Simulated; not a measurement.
Density of states of Sn$_{4}$Au (Ccce, a = 6.636 Å, b = 12.042 Å, c = 6.604 Å, α = 90.00°, β = 90.00°, γ = 90.00°), in states per eV and primitive cell, averaged over bins of 0.3 eV. All numbers below come from DFT PBE, scalar-relativistic, plane waves, PAW.

Cutoff 420 eV; k points 6×6×6 on the computed 10-atom cell (Γ-centred); Gaussian smearing, width 0.10 eV; no spin polarisation.

The cell is relaxed at this level. The states (both spins) are summed by tetrahedra on a 9×9×9 mesh at the self-consistent density. Energies are bin centres; the table starts no lower than −8 eV and ends at 6 eV, or lower where the solved bands end.

It is a metal at this level.

```csv
E − E_F (eV),total,Sn 5p,Au 5d,Sn 5s,Au 6s
-7.90,4.42,1.06,0.38,2.79,0.15
-7.60,5.86,1.19,0.72,3.73,0.19
-7.30,5.24,0.95,0.86,3.25,0.15
-7.00,3.64,0.55,0.81,2.17,0.10
-6.70,4.16,0.65,1.17,2.24,0.08
-6.40,7.76,1.09,2.59,3.96,0.06
-6.10,2.75,0.27,1.13,1.32,0.01
-5.80,0.05,0.02,0.01,0.00,0.01
-5.50,5.44,1.47,3.52,0.15,0.27
-5.20,21.28,3.14,17.41,0.35,0.28
-4.90,18.73,2.21,15.46,0.68,0.29
-4.60,8.24,0.99,6.23,0.69,0.27
-4.30,9.43,1.90,5.32,1.72,0.42
-4.00,5.27,1.30,2.32,1.29,0.31
-3.70,3.00,1.07,0.95,0.73,0.22
-3.40,3.68,1.70,0.87,0.78,0.28
-3.10,3.30,1.95,0.48,0.58,0.25
-2.80,5.05,3.59,0.60,0.60,0.18
-2.50,4.86,3.54,0.49,0.63,0.12
-2.20,5.61,4.17,0.46,0.76,0.10
-1.90,5.32,4.02,0.33,0.75,0.10
-1.60,4.32,3.31,0.22,0.59,0.07
-1.30,4.61,3.57,0.22,0.60,0.07
-1.00,4.75,3.71,0.22,0.60,0.06
-0.70,5.87,4.52,0.26,0.78,0.10
-0.40,4.11,3.12,0.19,0.58,0.07
-0.10,4.66,3.46,0.20,0.71,0.10
0.20,4.30,3.14,0.18,0.70,0.09
0.50,4.17,3.02,0.18,0.66,0.13
0.80,4.91,3.57,0.22,0.73,0.16
1.10,5.78,4.24,0.23,0.77,0.22
1.40,6.37,4.70,0.23,0.75,0.31
1.70,4.58,3.43,0.15,0.49,0.21
2.00,5.90,4.46,0.20,0.53,0.29
2.30,5.70,4.31,0.17,0.47,0.31
2.60,5.07,3.82,0.13,0.36,0.34
2.90,5.46,4.08,0.11,0.33,0.37
3.20,6.78,5.08,0.13,0.37,0.42
3.50,6.54,4.99,0.11,0.27,0.34
3.80,6.57,5.00,0.10,0.23,0.37
4.10,7.44,5.57,0.09,0.23,0.44
4.40,6.78,5.01,0.08,0.16,0.49
4.70,6.62,4.82,0.06,0.14,0.47
5.00,6.79,4.94,0.05,0.12,0.40
5.30,6.40,4.52,0.05,0.10,0.36
5.60,4.82,3.30,0.03,0.06,0.20
```

The columns after the total are the main Löwdin projections on the occupied valence shells of the potentials; 1 other is left out. The rest of the total lies in those, in shells that are empty in the free atom, which aren't projected, and between the atoms.

Spin-orbit coupling is left out, which matters for the bands of heavy elements.

Whether Sn4Au exists in this form wasn't checked.

Cost: 1 run of about 7 core-minutes, on Intel Xeon Platinum 8259CL (Skylake/Cascade Lake) (shared hosts).